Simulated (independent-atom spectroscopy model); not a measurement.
# CsTaN₂: X-ray fluorescence

Material: CsTaN₂, density 6.642 g/cm³ (from a DFT-relaxed cell). Simulated primary fluorescence of a thick homogeneous sample (Sherman equation, xraylib cascade cross sections); no secondary enhancement or detector response. Only a fixed set of main lines is modelled (Kα, Kβ; from Sc Lℓ, Lη, Lα, Lβ1-4,6,15, Lγ1-3; from Gd Mα and Mβ, which are rough), and Siegbahn partners within 80 eV are merged at their weighted mean. Lines under 1 keV or 0.3 % are left out.

Input settings:

```yaml
task: "xrf"
elements: ["Cs", "Ta", "N"]
counts: [1, 1, 2]
density: 6.642   # g/cm^3
photon_energy: 12.0   # keV
incidence_angle: 60   # deg
take_off_angle: 40   # deg
```

Conditions: 12 keV photons, incidence 60°, take-off 40° from the surface.

| energy (keV) | assignment | relative intensity | depth (μm) |
| --- | --- | --- | --- |
| 1.709 | Ta Mα1,2 | 2.7 | 0.47 |
| 1.766 | Ta Mβ | 0.77 | 0.39 |
| 4.285 | Cs Lα1,2 | 6.3 | 1.4 |
| 4.620 | Cs Lβ1 | 4.1 | 1.7 |
| 4.690 | Cs Lβ3,4 | 2.0 | 1.7 |
| 4.935 | Cs Lβ2,15 | 1.3 | 1.9 |
| 5.281 | Cs Lγ1 | 0.62 | 1.6 |
| 5.549 | Cs Lγ2,3 | 0.41 | 1.6 |
| 7.173 | Ta Lℓ | 3.7 | 2.4 |
| 8.140 | Ta Lα1,2 | 100.0 | 3.0 |
| 8.428 | Ta Lη | 1.7 | 3.1 |
| 9.213 | Ta Lβ4 | 8.6 | 3.6 |
| 9.316 | Ta Lβ6 | 1.3 | 3.6 |
| 9.343 | Ta Lβ1 | 73.5 | 3.6 |
| 9.488 | Ta Lβ3 | 11.4 | 3.7 |
| 9.651 | Ta Lβ2,15 | 22.5 | 3.8 |
| 10.895 | Ta Lγ1 | 12.9 | 3.5 |
| 11.251 | Ta Lγ2,3 | 4.4 | 3.2 |

The depth is the 1/e sampling depth of each line in this geometry.

No peak is listed for N: its lines are not excited, lie outside the range or fall under the cut.
